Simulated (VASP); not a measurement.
Set up this calculation in VASP 6.6.1, as the native input.

```yaml
Task: relaxation of cell and atoms
Functional: PBE
Dispersion: D3(BJ)
Potentials_or_basis: VASP PAW PBE potentials, release 64 (S, Ga_d)
Cutoff: 600 eV
k_mesh: 12 × 12 × 1
Occupations: gaussian, width 0.03 eV
Spin: no spin polarisation
Further_INCAR_settings: ALGO = Normal; EDIFF = 1e-07; IBRION = 2; EDIFFG = -0.005; NSW = 90; ISIF = 3
```

The structure of GaS lies in POSCAR:

```
GaS                                     
1.0
    3.5886706749      0.0000000000      0.0000000000
   -1.7943353374      3.1078799677      0.0000000000
    0.0000000000      0.0000000000     30.4000000000
  S               Ga            
     4     4
Direct
     0.3333333300000021    0.6666666699999979    0.2962094272372830
     0.3333333300000021    0.6666666699999979    0.4487843735923544
     0.6666666699999979    0.3333333300000021    0.5512156264076454
     0.6666666699999979    0.3333333300000021    0.7037905727627169
     0.6666666699999979    0.3333333300000021    0.3322302368366791
     0.6666666699999979    0.3333333300000021    0.4128786615754565
     0.3333333300000021    0.6666666699999979    0.5871213384245434
     0.3333333300000021    0.6666666699999979    0.6677697631633207
```

The input as run:

INCAR

```
SYSTEM = GaS
ALGO = Normal ; EDIFF = 1E-7
EDIFFG = -0.005 ; ENCUT = 600
GGA = PE ; IBRION = 2
ISIF = 3 ; ISMEAR = 0
IVDW = 12 ; KPAR = 4
LASPH = .TRUE. ; LATTICE_CONSTRAINTS = .TRUE. .TRUE. .FALSE.
LCHARG = .FALSE. ; LREAL = .FALSE.
LWAVE = .FALSE. ; NELM = 80
NSW = 90 ; PREC = Accurate
SIGMA = 0.03
```

KPOINTS

```
k-points
0
G
  12 12 1
  0 0 0
```

Potentials or basis: VASP PAW PBE potentials, release 64 (S, Ga_d).

Run with:

```sh
$ cat potpaw_PBE.64/S/POTCAR potpaw_PBE.64/Ga_d/POTCAR > POTCAR
$ mpirun -np 4 vasp_std > vasp.out
```

Results of the run:

```json
{
  "Relaxed volume": "42.36 Å³/atom",
  "Relaxed cell": "a = 3.588 Å, b = 3.588 Å, c = 30.400 Å, α = 90.00°, β = 90.00°, γ = 120.00°",
  "Space group after relaxing (to 0.05 Å)": "P-3m1 (No. 164)",
  "Energy gained by relaxing": "0.0 meV/atom",
  "Ionic steps": "4",
  "Largest force after relaxing": "0.005 eV/Å",
  "Band gap on the k mesh": "2.11 eV, indirect (least direct gap 2.24 eV)",
  "Dispersion energy per atom": "-0.241 eV"
}
```

It took 4.1 min on 4 MPI ranks on Intel(R) Xeon(R) 6975P-C (Granite Rapids), with other jobs on the host, peak memory 0.73 GiB a rank.
